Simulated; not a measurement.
LiMoO2: what changed settings do

The reference input for the program (plane-wave DFT with PAW):

```yaml
crystal:
  lattice:
    - [1.3846350788, 0.7994194355, 5.349834149]
    - [-1.3846350788, 0.7994194355, 5.349834149]
    - [0.0, -1.598838871, 5.349834149]
  atoms:
    - { symbol: Li, position: [0.5, 0.5, 0.5] }
    - { symbol: Mo, position: [0.0, 0.0, 0.0], spin: 1.0 }
    - { symbol: O, position: [0.24639321, 0.24639321, 0.24639321] }
    - { symbol: O, position: [0.75360679, 0.75360679, 0.75360679] }
basis:
  ecutwfc: 420
kpoints:
  mp_grid: { grid: [6, 6, 6] }
hamiltonian:
  xc: pbe
scf:
  occupations: { method: gaussian, width: 0.1 }
  lower_state_search: "off"
output:
  forces: true
  stress: true
  eigenvalues: true
  populations: true
magnetization:
  spin_polarized: true
```

Command:

```bash
dft run input.yaml --threads 1 --pin off --max-ram 1331MiB --backend cpu --events-out ev --progress --plain --runs-dir out
```

The run converges in 20 SCF iterations on 32 irreducible k-points: pressure 4.57 GPa, largest force 0.085 eV/Å, no gap, cell moment 0.06 μB. It warns that the starting moments were lost.

The inputs are trials, many of them unsound on purpose. Their numbers show the effect of the settings and aren't properties of the material. Each trial's input is given as a difference from the reference's; energies are extrapolated to zero smearing where there is one, and pressure is positive in compression.

Problem. Trial 1:

```diff
 crystal:
   atoms:
-    - { symbol: Mo, position: [0.0, 0.0, 0.0], spin: 1.0 }
-    - { symbol: O, position: [0.24639321, 0.24639321, 0.24639321] }
-    - { symbol: O, position: [0.75360679, 0.75360679, 0.75360679] }
+    - { symbol: Mo, position: [0.0, 0.0, 0.0], spin: 0.07 }
+    - { symbol: O, position: [0.24639321, 0.24639321, 0.24639321], spin: 0.01 }
+    - { symbol: O, position: [0.75360679, 0.75360679, 0.75360679], spin: 0.01 }
 basis:
-  ecutwfc: 420
+  ecutwfc: 390
 scf:
+  max_iter: 30
+  convergence: { dr2_threshold: "1e-5 eV" }
```

What happens?

Solution. The run converges in 20 SCF iterations on 32 irreducible k-points: energy 7.57 meV per atom above the reference, pressure 4.59 GPa, largest force 0.085 eV/Å, no gap, cell moment 0.06 μB. It warns that the cutoff lies under the recommended one, 420 eV for these potentials; that the SCF threshold is loose for the forces; that the SCF threshold is loose for the stress.

Problem. Trial 2:

```diff
 crystal:
   atoms:
-    - { symbol: Mo, position: [0.0, 0.0, 0.0], spin: 1.0 }
-    - { symbol: O, position: [0.24639321, 0.24639321, 0.24639321] }
-    - { symbol: O, position: [0.75360679, 0.75360679, 0.75360679] }
+    - { symbol: Mo, position: [0.0, 0.0, 0.0], spin: 0.07 }
+    - { symbol: O, position: [0.24639321, 0.24639321, 0.24639321], spin: 0.01 }
+    - { symbol: O, position: [0.75360679, 0.75360679, 0.75360679], spin: 0.01 }
 basis:
-  ecutwfc: 420
+  ecutwfc: "8 Ha"
 kpoints:
-  mp_grid: { grid: [6, 6, 6] }
+  mp_grid: { grid: [4, 6, 4] }
 scf:
-  occupations: { method: gaussian, width: 0.1 }
+  occupations: { method: fermi_dirac, width: 0.22 }
```

How does this run end?

Solution. The run converges in 14 SCF iterations on 34 irreducible k-points: energy 2.48 eV per atom above the reference, pressure -5.07 GPa (unreliable at so low a cutoff), largest force 0.653 eV/Å (unreliable too), no gap, cell moment 0.00 μB. It warns that the cutoff lies under the recommended one, 420 eV for these potentials; that the starting moments were lost; that the mesh lowers the symmetry.

Run times: 3 timed runs behind this (PBE single point; inputs of 4 atoms) took 6.1 to 14 s of wall time each, on one thread (processor not recorded). The program was a development build.
